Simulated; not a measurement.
A crystal relaxed with r2SCAN has space group P-3m1 (No. 164) and a = 3.244 Å, c = 5.423 Å.

```
atom  site       x       y       z
  Li    2d  0.6667  0.3333  0.3835
  Xx    1a  0.0000  0.0000  0.0000
   N    2d  0.6667  0.3333  0.7784
```

The r2SCAN gap is indirect, 2.27 eV (Γ to L), below the direct gap of 3.12 eV at L. HSE06 gives an indirect gap of 2.93 eV, from Γ to L; the least direct gap is 3.86 eV at L. With PBE the valence top lies at Γ and the conduction bottom at L, 1.87 eV higher; the smallest vertical gap, at L, is 2.69 eV. Meshes: r2SCAN 12×12×6, HSE06 6×6×4, PBE 12×12×6. r2SCAN's ε∞ is 7.2 along x and y, 4.8 along z.

Question: Which element is Xx?
A. Zr
B. Hf
C. Ti
D. Sn

Answer: B. Xx is Hf: Li2HfN2 (P-3m1) from a database of computed structures. Li is surrounded by 4 N at 2.07–2.14 Å; Hf is surrounded by 6 N at 2.23 Å; N is surrounded by 4 Li at 2.07–2.14 Å and 3 Hf at 2.23 Å.

(Simulation; spin polarisation is off.)

Spin-orbit coupling is left out.

The meshes of the hybrids are coarse, so their gaps aren't converged to the digits shown.

Time and hardware: 8 timed runs behind this (inputs of 5 atoms) needed 1.4 to 46 s of wall time each (median 7.2 s), on 4 threads of Intel Xeon 6975P-C (Granite Rapids). Among them: PBE band structure, 1.4 s; HSE06 single point, 25 s. Each time covers all that its run computed. The hosts were shared, and the program was a development build.
